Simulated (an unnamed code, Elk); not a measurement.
## Deep levels in Sr

```yaml
crystal:
  lattice:
    - [-2.42500, 2.42500, 2.42500]
    - [2.42500, -2.42500, 2.42500]
    - [2.42500, 2.42500, -2.42500]
  atoms:
    - { symbol: Sr, position: [0.00000, 0.00000, 0.00000] }
```

The conventional cell has a = 4.850 Å, b = 4.850 Å, c = 4.850 Å, α = 90.00°, β = 90.00°, γ = 90.00°. Around Sr (atom 1) lie 8 Sr at 4.20 Å.

The cell is a measured one (Crystallography Open Database entry 9008551); the temperature and pressure of the measurement aren't taken into account, and nothing was relaxed. It was measured hot, at 887 K.

Level of theory: DFT, PBE, all-electron APW+lo, Dirac cores, scalar-relativistic bands in Elk 11.2.3 with local patches.

Numerical set-up: a Γ-centred 8×8×8 k mesh, Fermi–Dirac smearing of 0.0544 eV, R·Kmax = 8 on the mean sphere radius, lmax = 10, no spin polarisation; local orbitals for empty d or f shells were added to the species files; the unnamed code's LAPW agrees with Elk's plain run of this crystal in finding no gap (where the two part, Elk's levels and gaps are left out).

Levels are Kohn–Sham eigenvalues in eV below the Fermi level. Cores are solved by the Dirac equation on point nuclei, without Breit or QED terms; the bands are scalar-relativistic. These are initial-state values: measured binding energies are usually larger (except deep s levels of the heaviest atoms), while splittings and shifts carry over better.

Sr (sphere radius 2.60 bohr, 35.89 e inside): 1s 15926.9, 2s 2152.6, 2p1/2 1958.53, 2p3/2 1890.12, 3s 329.35, 3p1/2 258.89, 3p3/2 248.40, 3d3/2 124.77, 3d5/2 122.94

(1) What are the spin–orbit splittings of the core shells of Sr?

Answers

(1) 2p 68.4 eV, 3p 10.5 eV, 3d 1.8 eV.

Wall-clock times: unnamed code, 6.8 s on one thread of AMD EPYC 7R43 (Zen 3). The hosts were shared, and the unnamed code was a development build.
